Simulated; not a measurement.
**Pt: the effect of functional**

Crystal: Pt.

```
CELL_PARAMETERS angstrom
2.81481 0.00000 0.00000
-1.40741 2.43770 0.00000
0.00000 0.00000 4.88612
ATOMIC_POSITIONS crystal
Pt 0.33333 0.66667 0.25000
Pt 0.66667 0.33333 0.75000
```

This isn't the form of Pt at room conditions, which is fcc.

The cell isn't the ideal one: volume scaled by 1.06.

Alike in all runs:

* Program: an electronic-structure code
* Task: single point
* Potentials or basis: all-electron LAPW, scalar-relativistic
* Cutoff: 261 eV (chosen from the basis error)
* Basis error allowed: 0.001 eV/atom
* k mesh: 11 × 11 × 6
* Occupations: fermi-dirac, width 0.05 eV
* Spin: no spin polarisation

```tsv
functional	pressure (GPa)
LDA	-26.0
PBEsol	-21.6
r2SCAN	?
```

Q: What does the run with functional r2SCAN give?

A: Pressure -17.6 GPa.

Run times: 3 timed runs behind this (inputs of 2 atoms) needed 41 to 58 s of wall time each, on one thread of Intel Xeon at 2.7 GHz. The hosts were shared, and the program was a development build.
